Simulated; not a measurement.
The system is InAs.

```
CELL_PARAMETERS angstrom
4.31140 0.00000 0.00000
-2.15570 3.73378 0.00000
0.00000 0.00000 7.08879
ATOMIC_POSITIONS crystal
In 0.33333 0.66667 0.00059
In 0.66667 0.33333 0.50059
As 0.33333 0.66667 0.37491
As 0.66667 0.33333 0.87491
```

Measurements of this composition are mostly on another form, of space group No. 216.

Program: an electronic-structure code. Alike in all runs: task band structure; potentials or basis built-in PAW; cell as given; cutoff (eV) 420; smearing fermi-dirac 0.05 eV.

Question: Order these runs on this cell by their pressure, lowest first.
A. level PBEsol; spin SOC, no magnetisation; k mesh 5 × 5 × 3
B. level LDA; spin SOC, no magnetisation; k mesh 5 × 5 × 3
C. level RPBE; spin off; k mesh 7 × 7 × 4

Answer: B (-2.2 GPa), A (-0.6 GPa), C (3.6 GPa).

Caveats: the PAW data sets come from PBE, with cores solved anew for the run's functional, which leaves a small shift of forces and pressure.

Runs at the PBE level aren't shown here.

Time and hardware: 3 timed runs behind this (inputs of 4 atoms) took 23 s to 2.7 min of wall time each, on 2 threads of Intel Xeon at 2.5 GHz (Skylake/Cascade Lake). The hosts were shared, so the times are rough. The program was a development build.
